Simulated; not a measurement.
CaH$_{2}$O$_{2}$: the gap under strain

CaH$_{2}$O$_{2}$, P-3m1, a = 3.587 Å, c = 4.776 Å. The structure is a COD entry; whether it is the stable form wasn't checked. The program: PBE+D3(BJ), PAW, 420 eV, Γ-centred 6×6×6 mesh on 5 atoms, Gaussian smearing 0.02 eV; no spin polarisation. Series: uniaxial strain along c, with a, b and atoms relaxed; x is the strain in per cent. The gap is sought over the whole zone.

```
x (%) gap y (eV)
 -4.5       4.393
 -3.0       4.377
 -1.5       4.356
  0.0       4.326
  1.5           ?
  3.0       4.254
  4.5       4.211
```

Problem. Fit y = E0 + c1 x + c2 x² to the other rows, give the deformation potential for this strain, and predict the missing gap.

Solution. Least squares on the rows shown. y = 4.3269 − 0.020343 x − 0.0012317 x². The deformation potential is 100 c1 = -2.03 eV per unit strain. At x = 1.5 the fit asked for gives 4.294 eV. The run gave 4.293 eV, so the fit is 0.001 eV too high, within twice the rms miss on the fitted rows (0.0008 eV).

Semilocal functionals give gaps under the measured ones; changes of the gap mostly carry over better.

Cost: 7 runs of about 2.4 core-minutes in all, on Arm Neoverse V2 (shared hosts).